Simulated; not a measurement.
Crystal: LaSi3Ir.

```
Ir La Si
1.0
    -2.13900    2.13900    4.91500
     2.13900   -2.13900    4.91500
     2.13900    2.13900   -4.91500
Ir La Si
1 1 3
Direct
  0.65530 0.65530 0.00000
  0.00000 0.00000 0.00000
  0.41120 0.41120 0.00000
  0.26150 0.76150 0.50000
  0.76150 0.26150 0.50000
```

- Program: an electronic-structure code
- Task: relaxation of cell and atoms
- Functional: PBE
- Potentials or basis: built-in PAW
- Cutoff: 420 eV (not typed: the program's choice for these potentials)
- k mesh: 9 × 9 × 9
- Occupations: fermi-dirac, width 0.05 eV
- Spin: no spin polarisation

At the start: volume 17.99 Å³/atom.

Q: How do energy, volume and symmetry change on relaxing?

A: It ends after 6 steps and the volume is 18.29 Å³/atom (+1.7 %); space group I4mm (No. 107, to 0.05 Å).

Step by step:
```tsv
step	energy change (eV)	largest force (eV/Å)	volume (Å³)
1	0.0000	0.3879	89.95
2	-0.0128	0.1184	91.93
3	-0.0152	0.0411	91.50
4	-0.0154	0.0197	91.43
5	-0.0154	0.0036	91.44
6	-0.0157	0.0037	91.44
```

Final structure:
```xyz
5
Lattice="-2.1496 2.1496 4.9474 2.1496 -2.1496 4.9474 2.1496 2.1496 -4.9474" Properties=species:S:1:pos:R:3 pbc="T T T"
Ir    0.0000    0.0000    6.4720
La    0.0000    0.0000   -0.0127
Si    0.0000    0.0000    4.0788
Si    2.1496    0.0000    2.5948
Si    0.0000    2.1496    2.5948
```

Caveat: the plane-wave basis is chosen anew once the cell has moved, so the energies of steps on either side of that aren't comparable.

The PBE cell relaxation behind this (5 atoms in its input) took 31 s of wall time on 2 threads of Intel Xeon 6975P-C (Granite Rapids), with a peak memory of 0.55 GiB. Command: `dft run input.yaml --threads 2 --pin off --max-ram 5632MiB --backend cpu --events-out ev --progress --plain --runs-dir out`. The host was shared, so the time is rough. The program was a development build.
